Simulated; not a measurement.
The system is CrPdO2.

```
Pd Cr O
1.0
     1.47206    0.84989    6.01940
    -1.47206    0.84989    6.01940
     0.00000   -1.69978    6.01940
Pd Cr O
1 1 2
Direct
  0.00000 0.00000 0.00000
  0.50000 0.50000 0.50000
  0.11133 0.11133 0.11133
  0.88867 0.88867 0.88867
```

The cell is a database's computed one.

```yaml
Program: an electronic-structure code
Task: relaxation of cell and atoms
Functional: PBE
Potentials_or_basis: built-in PAW
Cutoff: "420 eV (not typed: the program's choice for these potentials)"
k_mesh: 10 × 10 × 10
Occupations: fermi-dirac, width 0.05 eV
Spin: collinear spin, ferromagnetic start
Starting_moments: "[0.0, 3.0, 0.0, 0.0] μB"
```

At the start: volume 11.30 Å³/atom.

Q: Where does the relaxation end?

A: It ends after 7 steps and the volume is 11.54 Å³/atom (+2.2 %); space group R-3m (No. 166, to 0.05 Å); moment 2.81 μB per cell.

Step by step:
| step | energy change (eV) | largest force (eV/Å) | volume (Å³) |
| --- | --- | --- | --- |
| 1 | 0.0000 | 0.1528 | 45.18 |
| 2 | -0.0085 | 0.0189 | 45.93 |
| 3 | -0.0085 | 0.0011 | 46.12 |
| 4 | -0.0085 | 0.0001 | 46.13 |
| 5 | -0.0125 | 0.0001 | 46.13 |
| 6 | -0.0124 | 0.0011 | 46.17 |
| 7 | -0.0125 | 0.0011 | 46.17 |

Final structure:
```yaml
crystal:
  lattice:
    - [1.48563, 0.85773, 6.03831]
    - [-1.48563, 0.85773, 6.03831]
    - [0.00000, -1.71546, 6.03831]
  atoms:
    - { symbol: Pd, position: [0.00000, 0.00000, 0.00000] }
    - { symbol: Cr, position: [0.50000, 0.50000, 0.50000] }
    - { symbol: O, position: [0.11200, 0.11200, 0.11200] }
    - { symbol: O, position: [0.88800, 0.88800, 0.88800] }
```

Caveat: the plane-wave basis is chosen anew once the cell has moved, so the energies of steps on either side of that aren't comparable; the pressure holds a Pulay correction of +0.6 GPa for the finite cutoff; a cell with one magnetic atom can't hold antiferromagnetic order, which such compounds often take.

Cost: the PBE cell relaxation behind this (4 atoms in its input) took 59 s on 2 threads of Arm Neoverse V2, with a peak memory of 0.51 GiB. Launch command: `dft run input.yaml --threads 2 --pin off --max-ram 5632MiB --backend cpu --events-out ev --progress --plain --runs-dir out`. The host was shared with other jobs. The program was a development build.
